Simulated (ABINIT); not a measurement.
# NbRh (P4/mmm) in ABINIT: further runs

One crystal, NbRh, is run at these levels: PBE+D3(BJ), PBE+D2; tasks: relaxation of cell and atoms.

Program: ABINIT 10.8.3 (patched build). These are calculated values, not measurements. Logs are shortened: lines on timing, memory, paths and dates and some standing lists are left out, and cuts for length are marked. The log counts tension as positive stress, the text compression.

### 1 The structure

The structure is tetragonal, space group P4/mmm (No. 123). The conventional cell has a = 2.842 Å, b = 2.842 Å, c = 3.809 Å, α = 90.00°, β = 90.00°, γ = 90.00°. Rh (site symmetry 4/mmm) is surrounded by 8 Nb at 2.77 Å and 4 Rh at 2.84 Å. Around Nb (site symmetry 4/mmm) lie 8 Rh at 2.77 Å and 4 Nb at 2.84 Å.

### 2 Relaxation of cell and atoms, PBE+D3(BJ)

File run.abi:

```
pp_dirpath "./"
pseudos "Rh.GGA_PBE-JTH.xml, Nb.GGA_PBE-JTH.xml"

acell 3*1.0 Angstrom
rprim
     2.8420000000     0.0000000000     0.0000000000
     0.0000000000     2.8420000000     0.0000000000
     0.0000000000     0.0000000000     3.8090000000
ntypat 2
znucl 45 41
natom 2
typat 1 2
xred
     0.5000000000     0.5000000000     0.5000000000
     0.0000000000     0.0000000000     0.0000000000
chkprim 0
chksymtnons 0
tolsym 1.0e-6

ecut 435.382180 eV
pawecutdg 32.0
pawxcdev 0

kptopt 1
ngkpt 9 9 7
nshiftk 1
shiftk 0.0 0.0 0.0

ixc 11
vdw_xc 7

nband 19
occopt 3
tsmear 0.00183747

nstep 100
tolvrs 1.0e-9

iomode 3
prtwf 0
prtden 0
prteig 0
prtebands 0
enunit 1

ionmov 2
ntime 60
tolmxf 0.0002
optcell 2
dilatmx 1.08
ecutsm 0.5
```

Potentials or basis: JTH PAW PBE v2.0.

The run is started by

```sh
> abinit run.abi > log 2>&1
```

run.abo:

```text
.Version 10.8.3 of ABINIT
 Symmetries : space group P4/m m m (#123); Bravais tP (primitive tetrag.)
================================================================================
 Values of the parameters that define the memory need of the present run
     intxc =       0    ionmov =       2      iscf =      17    lmnmax =      18
     lnmax =       6     mgfft =      30  mpssoang =       3    mqgrid =    3001
     natom =       2  nloc_mem =       2    nspden =       1   nspinor =       1
    nsppol =       1      nsym =      16    n1xccc =       1    ntypat =       2
    occopt =       3   xclevel =       2
       mpw =         814          nfft =       17280          nkpt =          60
 PAW method is used; the additional fine FFT grid is defined by:
   mgfftf=        40    nfftf =     36000
================================================================================
================================================================================

--------------------------------------------------------------------------------
------------- Echo of variables that govern the present computation ------------
--------------------------------------------------------------------------------
 -outvars: echo values of preprocessed input variables --------
            acell      1.8897261259E+00  1.8897261259E+00  1.8897261259E+00 Bohr
              amu      1.02905500E+02  9.29063800E+01
          chkprim           0
      chksymtnons           0
          dilatmx      1.08000000E+00
             ecut      1.60000000E+01 Hartree
           ecutsm      5.00000000E-01 Hartree
           enunit           1
           ionmov           2
                       outvar_i_n : Printing only first  50 k-points.
              ixc          11
                       outvar_i_n : Printing only first  50 k-points.
         kptrlatt        9    0    0      0    9    0      0    0    7
          kptrlen      4.83354148E+01
            natom           2
            nband          19
            ngfft          24      24      30
          ngfftdg          30      30      40
             nkpt          60
            nstep         100
             nsym          16
            ntime          60
           ntypat           2
                       prtocc : prtvol=0, do not print more k-points.
           occopt           3
          optcell           2
        pawecutdg      3.20000000E+01 Hartree
         pawxcdev           0
           prtden           0
        prtebands           0
           prteig           0
            prtwf           0
            rprim      2.8420000000E+00  0.0000000000E+00  0.0000000000E+00
                       0.0000000000E+00  2.8420000000E+00  0.0000000000E+00
                       0.0000000000E+00  0.0000000000E+00  3.8090000000E+00
          spgroup         123
           tolmxf      2.00000000E-04
           tolsym      1.00000000E-06
           tolvrs      1.00000000E-09
           tsmear      1.83747000E-03 Hartree
            typat      1  2
           useylm           1
           vdw_xc           7
                       outvars : Printing only first  50 k-points.
           xangst      1.4210000000E+00  1.4210000000E+00  1.9045000000E+00
                       0.0000000000E+00  0.0000000000E+00  0.0000000000E+00
            xcart      2.6853008249E+00  2.6853008249E+00  3.5989834068E+00
                       0.0000000000E+00  0.0000000000E+00  0.0000000000E+00
             xred      5.0000000000E-01  5.0000000000E-01  5.0000000000E-01
                       0.0000000000E+00  0.0000000000E+00  0.0000000000E+00
            znucl       45.00000   41.00000

================================================================================

 chkinp: Checking input parameters for consistency.

================================================================================
== DATASET  1 ==================================================================

--- !DatasetInfo
iteration_state: {dtset: 1, }
dimensions: {natom: 2, nkpt: 60, mband: 19, nsppol: 1, nspinor: 1, nspden: 1, mpw: 814, }
cutoff_energies: {ecut:  16.0, pawecutdg:  32.0, }
electrons: {nelect:   3.00000000E+01, charge:   0.00000000E+00, occopt:   3.00000000E+00, tsmear:   1.83747000E-03, }
meta: {optdriver: 0, ionmov: 2, optcell: 2, iscf: 17, paral_kgb: 0, }
...

 Exchange-correlation functional for the present dataset will be:
  GGA: Perdew-Burke-Ernzerhof functional - ixc=11
  J.P.Perdew, K.Burke, M.Ernzerhof, PRL 77, 3865 (1996)

 Real(R)+Recip(G) space primitive vectors, cartesian coordinates (Bohr,Bohr^-1):
 R(1)=  5.3706016  0.0000000  0.0000000  G(1)=  0.1861989  0.0000000  0.0000000
 R(2)=  0.0000000  5.3706016  0.0000000  G(2)=  0.0000000  0.1861989  0.0000000
 R(3)=  0.0000000  0.0000000  7.1979668  G(3)=  0.0000000  0.0000000  0.1389281
 Unit cell volume ucvol=  2.0761356E+02 bohr^3
 Angles (23,13,12)=  9.00000000E+01  9.00000000E+01  9.00000000E+01 degrees

 Coarse grid specifications (used for wave-functions):

 getcut: wavevector=  0.0000  0.0000  0.0000  ngfft=  24  24  30
         ecut(hartree)=     18.662   => boxcut(ratio)=   2.14320

 Fine grid specifications (used for densities):

 getcut: wavevector=  0.0000  0.0000  0.0000  ngfft=  30  30  40
         ecut(hartree)=     37.325   => boxcut(ratio)=   2.02063

--- Pseudopotential description ------------------------------------------------
- pspini: atom type   1  psp file is ./Rh.GGA_PBE-JTH.xml
 Pseudopotential format is: paw10
 basis_size (lnmax)=  6 (lmn_size= 18), orbitals=   0   0   1   1   2   2
 Spheres core radius: rc_sph= 2.21251062
 Shapefunction is SIN type: shapef(r)=[sin(pi*r/rshp)/(pi*r/rshp)]**2
 Radius for shape functions =  2.00372819
 Compensation charge density is not taken into account in XC energy/potential

- pspini: atom type   2  psp file is ./Nb.GGA_PBE-JTH.xml
 Pseudopotential format is: paw10
 basis_size (lnmax)=  6 (lmn_size= 18), orbitals=   0   0   1   1   2   2
 Spheres core radius: rc_sph= 2.22094190
 Shapefunction is BESSEL type: shapef(r,l)=aa(1,l)*jl(q(1,l)*r)+aa(2,l)*jl(q(2,l)*r)
 Radius for shape functions =  1.90969629
 Compensation charge density is not taken into account in XC energy/potential

   1.13035106E+03                                ecore*ucvol(ha*bohr**3)
--------------------------------------------------------------------------------

================================================================================

=== [ionmov= 2] Broyden-Fletcher-Goldfarb-Shanno method (forces)
================================================================================

--- Iteration: ( 1/60) Internal Cycle: (1/1)
--------------------------------------------------------------------------------

---SELF-CONSISTENT-FIELD CONVERGENCE--------------------------------------------
[... 482 lines left out ...]
 Difference of energy with previous step (new-old):
           Absolute (Ha)=-1.49699E-07
           Relative     =-8.85616E-10

 At Broyd/MD step   5, gradients are converged :
  max grad (force/stress) = 5.0630E-05 < tolmxf= 2.0000E-04 ha/bohr (free atoms)

================================================================================

 ----iterations are completed or convergence reached----

 Mean square residual over all n,k,spin=   57.587E-11; max=  59.768E-08
 reduced coordinates (array xred) for    2 atoms
       0.500000000000      0.500000000000      0.500000000000
       0.000000000000      0.000000000000      0.000000000000
 rms dE/dt=  0.0000E+00; max dE/dt=  0.0000E+00; dE/dt below (all hartree)
    1       0.000000000000      0.000000000000      0.000000000000
    2       0.000000000000      0.000000000000      0.000000000000

 cartesian coordinates (angstrom) at end:
    1      1.41148272291911     1.41148272291911     1.92451981825207
    2      0.00000000000000     0.00000000000000     0.00000000000000

 cartesian forces (hartree/bohr) at end:
    1     -0.00000000000000    -0.00000000000000    -0.00000000000000
    2     -0.00000000000000    -0.00000000000000    -0.00000000000000
 frms,max,avg= 0.0000000E+00 0.0000000E+00   0.000E+00  0.000E+00  0.000E+00 h/b

 cartesian forces (eV/Angstrom) at end:
    1     -0.00000000000000    -0.00000000000000    -0.00000000000000
    2     -0.00000000000000    -0.00000000000000    -0.00000000000000
 frms,max,avg= 0.0000000E+00 0.0000000E+00   0.000E+00  0.000E+00  0.000E+00 e/A
 length scales=  5.334631555535  5.334631555535  7.273630760756 bohr
              =  2.822965445838  2.822965445838  3.849039636504 angstroms
 Fermi (or HOMO) energy (eV) =  15.78001   Average Vxc (eV)= -13.01948
 Eigenvalues (   eV  ) for nkpt=  60  k points:
 kpt#   1, nband= 19, wtk=  0.00176, kpt=  0.0000  0.0000  0.0000 (reduced coord)
 -62.67098  -39.05038  -30.64045  -30.42564  -30.42564  -15.12484  -14.56805  -14.56805
   8.72517   10.30197   10.80432   13.59275   13.59275   14.75125   15.21019   16.92857
  20.00971   20.00971   20.08487
 prteigrs : prtvol=0 or 1, do not print more k-points.

--- !EnergyTerms
iteration_state     : {dtset: 1, itime: 5, icycle: 1, }
comment             : Components of total free energy in Hartree
kinetic             :  2.83050509963053E+01
hartree             :  2.94897856550536E+01
xc                  : -1.17812530602635E+01
Ewald energy        : -1.39656132553670E+02
psp_core            :  5.46076181890375E+00
local_psp           : -1.15911543951181E+02
PAW spherical_terms :  3.51131550058677E+01
VdWaals_dft_d       : -5.25974767637269E-02
internal            : -1.69032773565748E+02
'-kT*entropy'       : -4.28124911391287E-04
total_energy        : -1.69033201690660E+02
total_energy_eV     : -4.59962773959935E+03
...

--- !EnergyTermsDC
iteration_state     : {dtset: 1, itime: 5, icycle: 1, }
comment             : '"Double-counting" decomposition of free energy'
band_energy         : -1.08250632443227E+01
Ewald energy        : -1.39656132553670E+02
psp_core            :  5.46076181890375E+00
xc_dc               : -2.67333919314532E+01
PAW spherical_terms :  2.77365704473496E+00
VdWaals_dft_d       : -5.25974767637269E-02
internal            : -1.69032766342571E+02
'-kT*entropy'       : -4.28124911391287E-04
total_energy_dc     : -1.69033194467482E+02
total_energy_dc_eV  : -4.59962754304668E+03
...

--- !EnergyTermsWithPAWCore
iteration_state     : {dtset: 1, itime: 5, icycle: 1, }
comment             : 'Components of total free energy, including PAW core contributions'
Total energy        : -8.60445043121618E+03
Total energy DC     : -8.60445042399300E+03
Total energy (eV)   : -2.34139024118221E+05
Total energy DC (eV): -2.34139023921668E+05
...

 Cartesian components of stress tensor (hartree/bohr^3)
  sigma(1 1)= -1.18293590E-07  sigma(3 2)=  0.00000000E+00
  sigma(2 2)= -1.18293590E-07  sigma(3 1)=  0.00000000E+00
  sigma(3 3)= -5.06301696E-07  sigma(2 1)=  0.00000000E+00

-Cartesian components of stress tensor (GPa)         [Pressure=  7.2855E-03 GPa]
- sigma(1 1)= -3.48031757E-03  sigma(3 2)=  0.00000000E+00
- sigma(2 2)= -3.48031757E-03  sigma(3 1)=  0.00000000E+00
- sigma(3 3)= -1.48959102E-02  sigma(2 1)=  0.00000000E+00

== END DATASET(S) ==============================================================
================================================================================

 -outvars: echo values of variables after computation  --------
            acell      5.3346315555E+00  5.3346315555E+00  7.2736307608E+00 Bohr
           etotal     -1.6903319447E+02
            fcart     -0.0000000000E+00 -0.0000000000E+00 -0.0000000000E+00
                      -0.0000000000E+00 -0.0000000000E+00 -0.0000000000E+00
           strten     -1.1829358988E-07 -1.1829358988E-07 -5.0630169622E-07
                       0.0000000000E+00  0.0000000000E+00  0.0000000000E+00
           xangst      1.4114827229E+00  1.4114827229E+00  1.9245198183E+00
                       0.0000000000E+00  0.0000000000E+00  0.0000000000E+00
             xred      5.0000000000E-01  5.0000000000E-01  5.0000000000E-01
                       0.0000000000E+00  0.0000000000E+00  0.0000000000E+00
 Calculation completed.
```

Wall time 2.2 min (1 thread of Arm Neoverse V1, shared host); peak memory 0.12 GiB.

Results:

```yaml
Free_energy: -4599.6275 eV
Relaxed_volume: 15.34 Å³/atom
Relaxed_cell: a = 2.823 Å, b = 2.823 Å, c = 3.849 Å, α = 90.00°, β = 90.00°, γ = 90.00°
Space_group_after_relaxing_to_0.05_Å: P4/mmm (No. 123)
Energy_gained_by_relaxing: 2.2 meV/atom
Ionic_steps: 5
Pressure_after_relaxing: 0.0 GPa
Band_gap_on_the_k_mesh: none (metal or under the smearing width)
Valence_electrons_inside_the_program's_atomic_spheres: Rh 14.97; Nb 10.19
```

The path:
```
step  energy change (eV)  largest force (eV/Å)  pressure (GPa)  volume (Å³)
   1              0.0000                0.0000           -0.49        30.77
   2             -0.0018                0.0000           -0.19        30.72
   3             -0.0044                0.0000            0.37        30.63
   4             -0.0044                0.0000            0.10        30.66
   5             -0.0044                0.0000            0.01        30.67
```

Final structure:
```yaml
crystal:
  lattice:
    - [2.82297, 0.00000, 0.00000]
    - [0.00000, 2.82297, 0.00000]
    - [0.00000, 0.00000, 3.84904]
  atoms:
    - { symbol: Rh, position: [0.50000, 0.50000, 0.50000] }
    - { symbol: Nb, position: [0.00000, 0.00000, 0.00000] }
```

Levels at points of the mesh, in eV from the Fermi level:
```
           k point  band 11  band 12  band 13  band 14  band 15  band 16  band 17  band 18  band 19
(0.00, 0.00, 0.00)    -4.98    -2.19    -2.19    -1.03    -0.57     1.15     4.23     4.23     4.30
```

Caveat: pairwise dispersion overbinds metals, which lowers pressure and volume.

### 3 Relaxation of cell and atoms, PBE+D2

Changes to run.abi since step 2:

```diff
@@ -29,3 +29,3 @@
 ixc 11
-vdw_xc 7
+vdw_xc 5
```

Potentials or basis: JTH PAW PBE v2.0.

The run is started by

```sh
> abinit run.abi > log 2>&1
```

Run time: 2.6 min. Hardware: 1 thread of Arm Neoverse V1, shared host; peak memory 0.12 GiB.

Results (log left out):

* Free energy: -4599.4314 eV
* Relaxed volume: 15.48 Å³/atom
* Relaxed cell: a = 2.838 Å, b = 2.838 Å, c = 3.843 Å, α = 90.00°, β = 90.00°, γ = 90.00°
* Space group after relaxing (to 0.05 Å): P4/mmm (No. 123)
* Energy gained by relaxing: 1.1 meV/atom
* Ionic steps: 6
* Pressure after relaxing: 0.0 GPa
* Band gap on the k mesh: none (metal or under the smearing width)
* Valence electrons inside the program's atomic spheres: Rh 14.95; Nb 10.18

Step by step:
```
step  energy change (eV)  largest force (eV/Å)  pressure (GPa)  volume (Å³)
   1              0.0000                0.0000            1.44        30.77
   2             -0.0013                0.0000            0.48        30.90
   3             -0.0018                0.0000           -0.26        31.00
   4             -0.0020                0.0000           -0.33        31.01
   5             -0.0022                0.0000           -0.15        30.97
   6             -0.0022                0.0000           -0.03        30.96
```

Final structure:
```cif
data_structure
_symmetry_space_group_name_H-M 'P 1'
_symmetry_Int_Tables_number 1
_cell_length_a 2.8381
_cell_length_b 2.8381
_cell_length_c 3.8430
_cell_angle_alpha 90.000
_cell_angle_beta 90.000
_cell_angle_gamma 90.000
_cell_volume 30.96
loop_
_atom_site_label
_atom_site_type_symbol
_atom_site_fract_x
_atom_site_fract_y
_atom_site_fract_z
_atom_site_occupancy
Rh1 Rh 0.50000 0.50000 0.50000 1
Nb1 Nb 0.00000 0.00000 0.00000 1
```

Levels at points of the mesh, in eV from the Fermi level:
| k point | band 13 | band 14 | band 15 | band 16 | band 17 | band 18 |
| --- | --- | --- | --- | --- | --- | --- |
| (0.00, 0.00, 0.00) | -2.19 | -0.97 | -0.62 | 1.17 | 4.16 | 4.16 |

Caveat: pairwise dispersion overbinds metals, which lowers pressure and volume. Zero-point motion and thermal expansion aren't in these numbers.
